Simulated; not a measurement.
Input and command of a calculation (plane waves; scalar-relativistic PAW potentials unless the input names others):

```yaml
crystal:
  lattice:
    - [0.0, 1.9710855599, 1.9710855599]
    - [1.9710855599, 0.0, 1.9710855599]
    - [1.9710855599, 1.9710855599, 0.0]
  atoms:
    - { symbol: Pd, position: [0.0, 0.0, 0.0] }
basis:
  ecutwfc: 420
kpoints:
  mp_grid: { grid: [18, 18, 18], kspacing: 0.3 }
hamiltonian:
  xc: pbe
scf:
  occupations: { method: gaussian, width: 0.1 }
  max_iter: 75
output:
  forces: true
  eigenvalues: true
  stress: true
```

```bash
dft run input.yaml --threads 1 --pin off --max-ram 2560MiB --backend cpu --events-out ev --progress --plain --runs-dir out
```

**Question.** What is wrong with this input?

**Answer.** The program refuses it, because of a mesh typed together with a spacing (kpoints.mp_grid.kspacing: not typed → 0.3). Without that key it is accepted.

Abridged log:
```
Error: invalid value for `kpoints.mp_grid.kspacing`: mutually exclusive with `grid` — set one or the other
```